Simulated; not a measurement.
An input (plane waves, PAW) for VO2 that has something wrong with it:

```yaml
crystal:
  lattice:
    - [4.4826366646, 0.0, 0.0]
    - [0.0, 4.4826366646, 3.702516135967e-09]
    - [0.0, -2.49830221724e-09, 3.02469475]
  atoms:
    - { symbol: V, position: [0.0, 0.0, 0.0], spin: 1.0 }
    - { symbol: V, position: [0.5, 0.5, 0.5], spin: 1.0 }
    - { symbol: O, position: [0.2988967628, 0.2988967628, 0.0] }
    - { symbol: O, position: [0.2011032372, 0.7988967628, 0.5] }
    - { symbol: O, position: [0.7011032372, 0.7011032372, 0.0] }
    - { symbol: O, position: [0.7988967628, 0.2011032372, 0.5] }
basis:
  ecutwfc: 420
  ecutrho_ratio: 4
kpoints:
  mp_grid: { grid: [6, 6, 6] }
hamiltonian:
  xc: pbe
  hubbard: { sites: [{ species: V, l: f, u_eff: 30.0 }] }
scf:
  occupations: { method: gaussian, width: 0.05 }
  max_iter: 80
output:
  forces: true
  stress: true
magnetization:
  spin_polarized: true
```

Launched as:
```sh
dft run input.yaml --threads 4 --pin off --max-ram 7168MiB --backend cpu --events-out ev --progress --plain --runs-dir out
```

**Question.** What is wrong with it?

**Answer.** A U on a shell that isn't there. Against the sound input: hamiltonian.hubbard: {"sites": [{"species": "V", "l": "d", "u_eff": 3.25}]} → {"sites": [{"species": "V", "l": "f", "u_eff": 30.0}]} (the cap on iterations is only a precaution).

What the program printed:

```
Error: inconsistent input (hamiltonian.hubbard.sites[].l, hamiltonian.hubbard.sites[].shell): the file of V doesn't list 4f, and it can't be added: PBE doesn't bind the shell 4f of the free atom, whose level lies at +1.07 eV. Type an atom or ion with it (hamiltonian.pseudopotentials.projection_atoms), take another file or name another shell
```

The input was refused before any iteration. Cost: 0.09 s on 4 threads of Arm Neoverse V2 (shared host), peak memory 0.079 GiB. The run before the change (PBE+U (U_eff = 3.2 eV on V 3d), 420 eV, 6×6×6 mesh) gave:

```tsv
run	P (GPa)	gap on the mesh (eV)	cell moment (μB)	largest force component (eV/Å)
sound	0.0	0.88	2.00	0.003
```

The two runs also differ in their start: the sound one had the moments 0.95, 0.95, 0.00, 0.00, 0.00, 0.00 μB typed, and went on from the state of an earlier run.

The chain of runs began from a measured cell (COD), expanded in volume. The relaxation kept the space group but changed the cell's proportions, one axis by 5 % at equal volume, so the results may not describe the measured structure. The database's entry of this formula in the relaxed cell's space group, P4_2/mnm, has axes of 4.555 × 4.555 × 2.853 Å and 9.86 Å³/atom (2018), the relaxed one 4.483 × 4.483 × 3.025 Å and 10.13.

Of that run: With a Hubbard U or exact exchange the result depends on the state in which the open shell ends, and a lower one can't be excluded.
